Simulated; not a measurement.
A single-point calculation of a 2-atom cell of LaN started from a crystallographic database with the program, at the level HSE06+SOC. The cell was relaxed beforehand with r2SCAN.

Input file:
```yaml
crystal:
  lattice:
    - [0.0, 2.6527537566, 2.6527537566]
    - [2.6527537566, 0.0, 2.6527537566]
    - [2.6527537566, 2.6527537566, 0.0]
  atoms:
    - { symbol: La, position: [0.0, 0.0, 0.0] }
    - { symbol: "N", position: [0.5, 0.5, 0.5] }
kpoints:
  mp_grid: { grid: [4, 4, 4] }
  band_path:
    path:
      - [0.0, 0.0, 0.0]
      - [0.5, 0.0, 0.5]
      - [0.625, 0.25, 0.625]
      - [0.375, 0.375, 0.75]
      - [0.5, 0.5, 0.5]
      - [0.5, 0.25, 0.75]
      - [0.5125, 0.025, 0.5125]
      - [0.45, 0.0, 0.45]
    npoints: 1
hamiltonian:
  xc: hse06
scf:
  occupations: { method: fermi_dirac, width: 0.02 }
  n_extra_bands: 8
magnetization:
  noncollinear: true
  spin_orbit: true
output:
  eigenvalues: true
  write_density: true
  write_potential: true
  elf: true
  volumetric_format: npy
```

Run as `dft run input.yaml --threads 2 --pin off --max-ram 2211MiB --backend cpu --events-out ev --progress --plain --runs-dir out`. It took 3.4 min on 2 threads of Arm Neoverse N1, with other jobs on the host; peak host memory 0.93 GiB.

Abridged output:
```
Functional definition: HSE06
Crystal: 2 atoms, lattice volume = 37.335 Å³
Basis set: ecut = 420 eV, 725 PW (Γ)
Bands: 24, of which v1, the nominal top of the filled ones, is band 16 counted from 1 (15 counted from 0)
Symmetry: 48 space group operations + 48 with time reversal
Magnetic group: BNS 225.117 (UNI 1619)
k-points: 8 of 64
[warm-up without exact exchange]
SCF 1 converged in 16 iterations: F = -6641.946172 eV  dr2 = 3.03e-11
[exact exchange on]
Exchange kernel: α = 0.2500, screened, ω = 0.2079 Å⁻¹, Wigner–Seitz truncation, v(0) = 1016.2093 eV·Å³, q-mesh 4×4×4
SCF 2 stopped early in 7 iterations: F = -6639.526953 eV  dr2 = 5.91e-6
hybrid outer 1: dexx = +2.741e-2 eV, tail = 4.61e-5 eV
SCF 3 converged in 5 iterations: F = -6639.526535 eV  dr2 = 3.40e-8
hybrid outer 2: dexx = +2.992e-6 eV, tail = 8.95e-8 eV, Δε = 3.78e-3 eV
Free energy (F): -6639.526535 eV
Fermi energy:    11.495525 eV
--- Per-component energies (eV) ---
  E_band       = -19.687901
  E_kinetic    = 320.952022
  E_local      = -415.223699
  E_nonlocal   = 138.814151
  E_hartree    = 132.775879
  E_xc         = -161.902249
  E_vxc        = -180.337165
  E_exx        = -35.138684
  E_paw        = -5548.553926
  E_vpaw       = -79.167192
  E_ewald      = -1071.063520
  E_core_change = -0.186597
```

bands.tsv, columns around the gap (it counts bands from 0):
```tsv
# k_distance	band_6	band_7	band_8	band_9	band_10	band_11	band_12	band_13	band_14	band_15	band_16	band_17	band_18	band_19	band_20	band_21	band_22	band_23
# fermi_ev = 11.495542
# [0, 0, 0] at k_distance = 0.000000
# [0.5, 0, 0.5] at k_distance = 1.184276
# [0.625, 0.25, 0.625] at k_distance = 1.602981
# [0.375, 0.375, 0.75] at k_distance = 2.328199
# [0.5, 0.5, 0.5] at k_distance = 3.053417
# [0.5, 0.25, 0.75] at k_distance = 3.890826
# [0.5125, 0.025, 0.5125] at k_distance = 4.454136
# [0.45, 0, 0.45] at k_distance = 4.579748
# levels_relative_to = fermi_ev
0.000	-14.975	-14.975	-13.665	-13.665	-0.827	-0.827	-0.705	-0.705	-0.705	-0.705	3.295	3.295	3.295	3.295	3.403	3.403	4.278	4.278
1.184	-15.640	-15.640	-13.830	-13.830	-0.751	-0.751	-0.389	-0.389	-0.324	-0.324	0.323	0.323	5.864	5.864	5.885	5.885	6.179	6.179
1.603	-15.767	-15.767	-12.842	-12.842	-1.976	-1.976	-1.488	-1.488	-0.745	-0.745	2.246	2.246	5.233	5.233	5.648	5.648	6.075	6.075
2.328	-15.767	-15.767	-12.842	-12.842	-1.976	-1.976	-1.488	-1.488	-0.745	-0.745	2.246	2.246	5.233	5.233	5.648	5.648	6.075	6.075
3.053	-15.112	-15.112	-11.435	-11.435	-3.750	-3.750	-2.647	-2.647	-2.643	-2.643	5.075	5.075	5.683	5.683	5.693	5.693	5.714	5.714
3.891	-16.185	-16.185	-12.704	-12.704	-2.398	-2.398	-1.056	-1.056	-0.733	-0.733	3.496	3.496	3.526	3.526	5.949	5.949	6.115	6.115
4.454	-15.649	-15.649	-13.813	-13.813	-0.767	-0.767	-0.415	-0.415	-0.334	-0.334	0.360	0.360	5.859	5.859	5.883	5.883	6.178	6.178
4.580	-15.624	-15.624	-13.739	-13.739	-0.834	-0.834	-0.450	-0.450	-0.414	-0.414	0.367	0.367	5.844	5.844	5.878	5.878	6.158	6.158
```
In order the rows are Γ, X, U, K, L, W, X–U (0.10), Γ–X (0.90).

Planar averages along the third cell vector, from rho_z.tsv and v_z.tsv (valence density with its augmentation; electrostatic potential energy of an electron, of which only differences have a meaning):
```
z (Å)  ρ (e/Å³)  v_es (eV)
 0.00     0.499       0.56
 0.14     0.496       0.60
 0.28     0.487       0.82
 0.42     0.472       1.38
 0.69     0.421       3.93
 0.83     0.388       5.75
 0.97     0.360       7.53
 1.11     0.347       8.78
 1.25     0.358       9.26
 1.39     0.389       9.13
 1.53     0.429       8.69
 1.67     0.462       8.22
 1.95     0.479       7.94
 2.08     0.462       8.22
 2.22     0.429       8.69
 2.36     0.389       9.13
 2.50     0.358       9.26
 2.64     0.347       8.78
 2.78     0.360       7.53
 2.92     0.388       5.75
 3.20     0.450       2.42
 3.33     0.472       1.38
 3.47     0.487       0.82
 3.61     0.496       0.60
```

The HSE06+SOC gap is direct at X: 0.65 eV. The gap is the least over the mesh and the extra points.

The values are computed, non-magnetic, and not measurements.

The meshes of the hybrids are coarse, so their gaps aren't converged to the digits shown.
